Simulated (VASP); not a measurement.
# GaSb (F-43m) in VASP: further runs, part 2 of 2

VASP 6.6.1. The steps go on from the part before.

## (4) Single point, PBE

This run uses another cell than the first one, of 30.00 Å³/atom, 1.052 times its volume.

Contents of INCAR:

```
SYSTEM = GaSb
ALGO     = Normal         ! electronic algorithm
EDIFF    = 1E-6           ! SCF threshold, eV
ENCUT    = 520            ! plane-wave cutoff, eV
GGA      = PE             ! functional
ISIF     = 2              ! what is computed and relaxed
ISMEAR   = -1             ! smearing method
LASPH    = .True.         ! aspherical terms in the spheres
LCHARG   = .False.        ! write CHGCAR
LREAL    = .False.        ! projectors in reciprocal space
LWAVE    = .False.        ! write WAVECAR
NBANDS   = 16             ! bands
NELM     = 60             ! most SCF steps
PREC     = Accurate       ! precision mode
SIGMA    = 0.05           ! smearing width, eV
```

Contents of KPOINTS:

```
k-points
0
Gamma
  8 8 8
  0 0 0
```

Contents of POSCAR:

```
GaSb
1.0
    0.0000000000      3.1073102103      3.1073102103
    3.1073102103      0.0000000000      3.1073102103
    3.1073102103      3.1073102103      0.0000000000
Sb Ga
1 1
Direct
    0.7500000000      0.7500000000      0.7500000000
    0.0000000000      0.0000000000      0.0000000000
```

Launch:

```bash
> cat potpaw_PBE.64/Sb/POTCAR potpaw_PBE.64/Ga_d/POTCAR > POTCAR
> mpirun -np 1 vasp_std > vasp.out
```

It took 21 s on 1 thread of Intel Xeon Platinum 8488C (Sapphire Rapids), shared host; peak memory 0.21 GiB.

Results (log left out):

- Free energy: -7.3668 eV
- Pressure: 0.1 GPa
- Band gap on the k mesh: zero (filled and empty bands touch)

Levels at points of the mesh, in eV from the Fermi level:
| k point | band 6 | band 7 | band 8 | band 9 | band 10 | band 11 | band 12 | band 13 |
| --- | --- | --- | --- | --- | --- | --- | --- | --- |
| (0.00, 0.00, 0.00) | -11.20 | -0.33 | -0.04 | -0.04 | -0.04 | 2.75 | 2.75 | 2.75 |
| (0.50, 0.00, 0.00) | -9.69 | -6.18 | -1.12 | -1.12 | 0.27 | 3.71 | 3.71 | 6.45 |
| (0.50, 0.50, 0.00) | -8.93 | -6.64 | -2.45 | -2.45 | 0.91 | 1.30 | 8.34 | 8.34 |

Caveat: spin-orbit coupling is left out, which moves the levels of the heavy elements.

## (5) Single point, RPBE+D3(BJ)

This run uses another cell than the first one, of 29.77 Å³/atom, 1.044 times its volume.

Contents of INCAR:

```
SYSTEM = GaSb
ALGO = Normal
EDIFF = 1E-6
ENCUT = 520
GGA = RP
ISIF = 2
ISMEAR = -1
IVDW = 12
LASPH = .TRUE.
LCHARG = .FALSE.
LREAL = .FALSE.
LWAVE = .FALSE.
NBANDS = 16
NELM = 80
PREC = Accurate
SIGMA = 0.05
```

Contents of KPOINTS:

```
k-points
0
G
  8 8 8
  0 0 0
```

Contents of POSCAR:

```
GaSb
1.0
    0.0000000000      3.0992546163      3.0992546163
    3.0992546163      0.0000000000      3.0992546163
    3.0992546163      3.0992546163      0.0000000000
Sb Ga
1 1
Direct
    0.7500000000      0.7500000000      0.7500000000
    0.0000000000      0.0000000000      0.0000000000
```

Launch:

```bash
> cat potpaw_PBE.64/Sb/POTCAR potpaw_PBE.64/Ga_d/POTCAR > POTCAR
> mpirun -np 1 vasp_std > vasp.out
```

Wall time 19 s (1 thread of Intel Xeon Platinum 8488C (Sapphire Rapids), shared host); peak memory 0.22 GiB.

It converged, with:

* Free energy: -9.5369 eV
* Pressure: -6.9 GPa
* Band gap on the k mesh: zero (filled and empty bands touch)
* Dispersion energy per atom: -1.422 eV

Levels at points of the mesh, in eV from the Fermi level:
| k point | band 6 | band 7 | band 8 | band 9 | band 10 | band 11 | band 12 | band 13 |
| --- | --- | --- | --- | --- | --- | --- | --- | --- |
| (0.00, 0.00, 0.00) | -11.22 | -0.19 | -0.04 | -0.04 | -0.04 | 2.76 | 2.76 | 2.76 |
| (0.50, 0.00, 0.00) | -9.70 | -6.18 | -1.13 | -1.13 | 0.36 | 3.73 | 3.73 | 6.62 |
| (0.50, 0.50, 0.00) | -8.93 | -6.64 | -2.47 | -2.47 | 0.98 | 1.38 | 8.42 | 8.42 |

Caveat: the PAW data sets were made with another functional, which shifts forces and pressure a little; spin-orbit coupling is left out, which moves the levels of the heavy elements; pairwise dispersion overbinds metals, which lowers pressure and volume.

## (6) Single point, revPBE+D4

This run uses another cell than the first one, of 29.77 Å³/atom, 1.044 times its volume.

Contents of INCAR:

```
  PREC = Accurate
  ENCUT = 520
  EDIFF = 1E-6
  ISMEAR = -1
  SIGMA = 0.05
  LREAL = False
  LASPH = True
  NELM = 60
  ALGO = Normal
  ISIF = 2
  LWAVE = False
  LCHARG = True
  GGA = RE
  IVDW = 13
  LELF = True
  LVHAR = True
  NBANDS = 16
```

Contents of KPOINTS:

```
Automatic mesh
0
Gamma
  8 8 8
```

POSCAR is that of step 5.

Potentials or basis: VASP PAW PBE potentials, release 64 (Sb, Ga_d).

Launch:

```bash
> cat potpaw_PBE.64/Sb/POTCAR potpaw_PBE.64/Ga_d/POTCAR > POTCAR
> mpirun -np 1 vasp_std > vasp.out
```

OUTCAR:

```text
PREC = Accurate
   ENCUT = 520
   EDIFF = 1E-6
   ISMEAR = -1
   LREAL = False
   LASPH = True
   NELM = 60
   ISIF = 2
   GGA = RE
   IVDW = 13

 ion  position               nearest neighbor table
   1  0.750  0.750  0.750-   2 2.68   2 2.68   2 2.68   2 2.68
   2  0.000  0.000  0.000-   1 2.68   1 2.68   1 2.68   1 2.68

  LATTYP: Found a face centered cubic cell.
 ALAT       =     6.1985092326

  Lattice vectors:

 A1 = (   0.0000000000,   3.0992546163,   3.0992546163)
 A2 = (   3.0992546163,   0.0000000000,   3.0992546163)
 A3 = (   3.0992546163,   3.0992546163,   0.0000000000)

Analysis of symmetry for initial positions (statically):
=====================================================================
 Subroutine PRICEL returns:
 Original cell was already a primitive cell.

 Routine SETGRP: Setting up the symmetry group for a
 face centered cubic supercell.

 Subroutine GETGRP returns: Found 24 space group operations
 (whereof 24 operations were pure point group operations)
 out of a pool of 48 trial point group operations.

The static configuration has the point symmetry T_d .

Analysis of symmetry for dynamics (positions and initial velocities):
=====================================================================
 Subroutine PRICEL returns:
 Original cell was already a primitive cell.

 Routine SETGRP: Setting up the symmetry group for a
 face centered cubic supercell.

 Subroutine GETGRP returns: Found 24 space group operations
 (whereof 24 operations were pure point group operations)
 out of a pool of 48 trial point group operations.

The dynamic configuration has the point symmetry T_d .

 Subroutine INISYM returns: Found 24 space group operations
 (whereof 24 operations are pure point group operations),
 and found     1 'primitive' translations

----------------------------------------------------------------------------------------

                                     Primitive cell

[... 110 lines left out ...]
     AMIX_MAG =   1.60;   BMIX_MAG =  1.00
  volume/ion in A,a.u.               =      29.77       200.89
  Fermi-wavevector in a.u.,A,eV,Ry     =   1.098749  2.076334 16.425619  1.207249
  Thomas-Fermi vector in A             =   2.235132
   LORBIT       =      0    0 simple, 1 ext, 2 COOP (PROOUT), +10 PAW based schemes
   GGA     = RE    functional components
   LHFCALC =     F    Hartree Fock is set to
   AEXX    =    0.0000 exact exchange contribution
   IVDW    =    13    specifies the selected vdW correction
   LEPSILON=     F    determine dielectric tensor
   LRPA    =     F    only Hartree local field effects (RPA)
 non-spin polarized calculation
  energy-cutoff  :      520.00
  volume of cell :       59.54
 maximum number of plane-waves:      1639
 NGX is ok and might be reduce to    36
   NGX = 17   NGY = 17   NGZ = 17

 number of electron      17.9999991 magnetization

 Free energy of the ion-electron system (eV)
  ---------------------------------------------------
  ext. energy  EPLUGINS =         0.00000000
  ---------------------------------------------------
  free energy    TOTEN  =        -6.79347122 eV

  energy without entropy =       -6.79298212  energy(sigma->0) =       -6.79322667

 E-fermi :   4.5998     XC(G=0):  -8.7906

 val. band max:        4.5582352774   @ k =   0.0000   0.0000   0.0000
 cond. band min:       4.9428286338   @ k =   0.5000   0.0000   0.0000
 fundamental gap:      0.3845933564
 Fermi energy:         4.5997930760

 k-point     1 :       0.0000    0.0000    0.0000
  band No.  band energies     occupation
      1     -10.4066      2.00000
      2     -10.4066      2.00000
      3     -10.4066      2.00000
      4     -10.3628      2.00000
      5     -10.3628      2.00000
      6      -6.6272      2.00000
[... 433 lines left out ...]
      3     -10.3920      2.00000
      4     -10.3653      2.00000
      5     -10.3625      2.00000
      6      -4.7727      2.00000
[... 8 lines left out ...]
     15      14.2272      0.00000
     16      14.6130      0.00000

 [... further k-points ...]

------------------------ aborting loop because EDIFF is reached ----------------------------------------

  DFT-D4 for vdW energy calculation

  Edisp (eV):   -1.26597

  FORCE on cell =-STRESS in cart. coord.  units (eV):
  Direction    XX          YY          ZZ          XY          YZ          ZX
  --------------------------------------------------------------------------------------
  -------------------------------------------------------------------------------------
  Total      -0.86728    -0.86728    -0.86728     0.00000     0.00000     0.00000
  in kB     -23.33824   -23.33824   -23.33824     0.00000     0.00000     0.00000
  external pressure =      -23.34 kB  Pullay stress =        0.00 kB

 VOLUME and BASIS-vectors are now :
 -----------------------------------------------------------------------------
  energy-cutoff  :      520.00
  volume of cell :       59.54
      direct lattice vectors                 reciprocal lattice vectors
     0.000000000  3.099254616  3.099254616    -0.161329114  0.161329114  0.161329114
     3.099254616  0.000000000  3.099254616     0.161329114 -0.161329114  0.161329114
     3.099254616  3.099254616  0.000000000     0.161329114  0.161329114 -0.161329114

 POSITION                                       TOTAL-FORCE (eV/Angst)
 -----------------------------------------------------------------------------------
      4.64888      4.64888      4.64888        -0.000000     -0.000000     -0.000000
      0.00000      0.00000      0.00000         0.000000      0.000000      0.000000
 -----------------------------------------------------------------------------------
    total drift:                               -0.000001     -0.000001     -0.000001

  FREE ENERGIE OF THE ION-ELECTRON SYSTEM (eV)
  ---------------------------------------------------
  free  energy   TOTEN  =        -8.0594424170 eV

  energy  without entropy=       -8.0589533140  energy(sigma->0) =       -8.05919787
```

OSZICAR:

```text
N       E                     dE             d eps       ncg     rms          rms(c)
DAV:   1     0.841681186422E+02    0.84168E+02   -0.85527E+03   936   0.138E+03
DAV:   2    -0.358030607415E+00   -0.84526E+02   -0.81428E+02  1064   0.297E+02
DAV:   3    -0.669815658167E+01   -0.63401E+01   -0.63255E+01  1128   0.649E+01
DAV:   4    -0.681455800179E+01   -0.11640E+00   -0.11639E+00  1112   0.981E+00
DAV:   5    -0.681717215126E+01   -0.26141E-02   -0.26141E-02  1240   0.132E+00    0.308E+00
DAV:   6    -0.679214460013E+01    0.25028E-01   -0.57434E-02  1376   0.363E+00    0.187E+00
DAV:   7    -0.679014441563E+01    0.20002E-02   -0.35157E-02  1088   0.153E+00    0.344E-01
DAV:   8    -0.679239560330E+01   -0.22512E-02   -0.48280E-03  1168   0.744E-01    0.725E-02
DAV:   9    -0.679332056116E+01   -0.92496E-03   -0.12000E-03  1096   0.229E-01    0.334E-02
DAV:  10    -0.679344210950E+01   -0.12155E-03   -0.15027E-04  1168   0.657E-02    0.934E-03
DAV:  11    -0.679346854733E+01   -0.26438E-04   -0.50474E-05  1096   0.529E-02    0.621E-03
DAV:  12    -0.679347158472E+01   -0.30374E-05   -0.71609E-06  1152   0.154E-02    0.208E-03
DAV:  13    -0.679347122175E+01    0.36297E-06   -0.23437E-07   840   0.257E-03
   1 F= -.80594424E+01 E0= -.80591979E+01  d E =-.489103E-03
```

It took 22 s on 1 thread of Intel Xeon Platinum 8488C (Sapphire Rapids), shared host; peak memory 0.21 GiB.

What came out:

| Item | Value |
| --- | --- |
| Free energy | -8.0594 eV |
| Pressure | -2.3 GPa |
| Band gap on the k mesh | zero (filled and empty bands touch) |
| Dispersion energy per atom | -0.633 eV |

Levels at points of the mesh, in eV from the Fermi level:
| k point | band 7 | band 8 | band 9 | band 10 | band 11 | band 12 |
| --- | --- | --- | --- | --- | --- | --- |
| (0.00, 0.00, 0.00) | -0.21 | -0.04 | -0.04 | -0.04 | 2.76 | 2.76 |
| (0.50, 0.00, 0.00) | -6.19 | -1.13 | -1.13 | 0.34 | 3.72 | 3.72 |
| (0.50, 0.50, 0.00) | -6.65 | -2.47 | -2.47 | 0.96 | 1.36 | 8.41 |

Caveat: the PAW data sets were made with another functional, which shifts forces and pressure a little; spin-orbit coupling is left out, which moves the levels of the heavy elements; pairwise dispersion overbinds metals, which lowers pressure and volume.

## (7) Overview

| level | cell | gap on the mesh (eV) | pressure (GPa) |
| --- | --- | --- | --- |
| PBEsol | a = 4.321 Å, angles 60.0°, 2 atoms | - | 0.1 |
| revPBE+D4 | a = 4.355 Å, angles 60.0°, 2 atoms | none | -1.5 |
| PBE | a = 4.394 Å, angles 60.0°, 2 atoms | none | 0.1 |
| RPBE+D3(BJ) | a = 4.383 Å, angles 60.0°, 2 atoms | none | -6.9 |
| revPBE+D4 | a = 4.383 Å, angles 60.0°, 2 atoms | none | -2.3 |

Alike in all rows: task single point; potentials or basis VASP PAW PBE potentials, release 64 (Sb, Ga_d); no spin polarisation; k mesh 8 × 8 × 8; cutoff (eV) 520; smearing fermi-dirac 0.05 eV.

Caveats: spin-orbit coupling is left out, which moves the levels of the heavy elements; the PAW data sets were made with another functional, which shifts forces and pressure a little (some runs); pairwise dispersion overbinds metals, which lowers pressure and volume (some runs).

Total energies depend on the potentials used, so only differences within one code and one set of settings carry meaning.

## (8) How close it comes

Step 3. Measured gap of GaSb: 0.811 eV (direct; 4.2 K; a printed reference work, data compilation). This calculation gives 0.00 eV (-0.81 eV). Spin-orbit coupling on Ga, Sb is left out. The value is that of revPBE+D4 on a finite k mesh, which can miss the band edges, without temperature or zero-point motion. Semilocal functionals fall short of measured gaps as a rule.

Step 4. Against the measured gap of GaSb, 0.811 eV (direct; 4.2 K; a printed reference work, data compilation), the calculated 0.00 eV is off by -0.81 eV. Spin-orbit coupling on Ga, Sb is left out. The value is that of PBE on a finite k mesh, which can miss the band edges, without temperature or zero-point motion. Semilocal functionals fall short of measured gaps as a rule.

Step 6. A measured gap of GaSb is 0.811 eV (direct; 4.2 K; a printed reference work, data compilation); the calculated 0.00 eV misses it by -0.81 eV. Spin-orbit coupling on Ga, Sb is left out. The value is that of revPBE+D4 on a finite k mesh, which can miss the band edges, without temperature or zero-point motion. Semilocal functionals fall short of measured gaps as a rule.
